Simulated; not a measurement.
Perturbing Rb2MoO4

Base: an entry of the Crystallography Open Database (COD), its atoms then relaxed with PBE in this cell.

```yaml
crystal:
  lattice:
    - [6.41050, -3.12650, 0.00000]
    - [6.41050, 3.12650, 0.00000]
    - [-3.39335, 0.00000, 7.06980]
  atoms:
    - { symbol: Rb, position: [0.51196, 0.51196, 0.23938] }
    - { symbol: Rb, position: [0.48804, 0.48804, 0.76062] }
    - { symbol: Rb, position: [0.84390, 0.84390, 0.25407] }
    - { symbol: Rb, position: [0.15610, 0.15610, 0.74593] }
    - { symbol: Mo, position: [0.17486, 0.17486, 0.22347] }
    - { symbol: Mo, position: [0.82514, 0.82514, 0.77653] }
    - { symbol: O, position: [0.32640, 0.32640, 0.37383] }
    - { symbol: O, position: [0.67360, 0.67360, 0.62617] }
    - { symbol: O, position: [0.09110, 0.09110, 0.35498] }
    - { symbol: O, position: [0.90890, 0.90890, 0.64502] }
    - { symbol: O, position: [0.91010, 0.37455, 0.07882] }
    - { symbol: O, position: [0.62545, 0.08990, 0.92118] }
    - { symbol: O, position: [0.08990, 0.62545, 0.92118] }
    - { symbol: O, position: [0.37455, 0.91010, 0.07882] }
```

Atom numbers follow the list; atoms alike are taken as one site, whose name carries the number of the first.

Level of theory: DFT, PBE, plane waves and PAW, scalar-relativistic, 420 eV cutoff, Γ-centred 4×4×3 k-points, Fermi–Dirac smearing 0.02 eV.

Task: Variant: atom 14 (O) moved by 0.10 Å along (0.000, 0.000, 0.100) Å. What happens to the gradients (10²¹ V/m²)?

Result: 

```csv
site,atoms,V_zz base,η base,V_zz variant,η variant
Rb1,1,-3.27,0.44,-3.04,0.49
Rb2,2,-3.27,0.44,-3.26,0.57
Rb3,3,3.61,0.97,3.53,0.90
Rb4,4,3.61,0.97,3.72,0.99
Mo5,5,-2.57,0.60,3.77,0.38
Mo6,6,-2.57,0.60,-2.55,0.61
O7,7,1.27,0.33,1.40,0.33
O8,8,1.27,0.33,1.26,0.33
O9,9,1.27,0.54,1.38,0.19
O10,10,1.27,0.54,1.26,0.53
O11,11,1.29,0.84,1.27,0.47
O12,12,1.29,0.84,1.28,0.82
O13,13,1.29,0.84,1.27,0.80
O14,14,1.29,0.84,-0.75,0.58
```

The largest change of V_zz along a kept axis is on Rb1, from -3.27 to -3.04. The whole tensor moves most on Mo5, by 3.13 along its most changed direction. In per cent, |V_zz| changes by -7 to +3 on Rb, -1 on Mo, -2 to +11 on O (all sites that start above 0.5, bar those whose gradient vanishes or changes sign or whose main axis turns by over 40°). Where |V_zz| stays above 0.1 and the axes keep their order, η moves most on O11, from 0.84 to 0.47. On O7 V_xx and V_yy change places (or their axes turn by over 50°), so the two values of η hide a larger change. On Mo5, O14 the largest principal value lies along another axis in the second run, so the two V_zz can't be compared directly. The number of symmetry-distinct sites goes from 6 to 14.

Without spin–orbit coupling (the program notes it for Mo and Rb) the gradients can shift by some per cent, and by up to a factor of two, as the program warns.
For the variant: The atoms aren't relaxed after the move (largest force 2.3 eV/Å).

Of two timed runs behind this (inputs of 14 atoms), the shorter took 69 s of wall time and the longer 2 min, on one thread of Arm Neoverse V1. Launch command: `dft run input.yaml --threads 1 --pin off --max-ram 3072MiB --backend cpu --events-out ev --progress --plain --runs-dir out`. The hosts were shared, and the program was a development build.
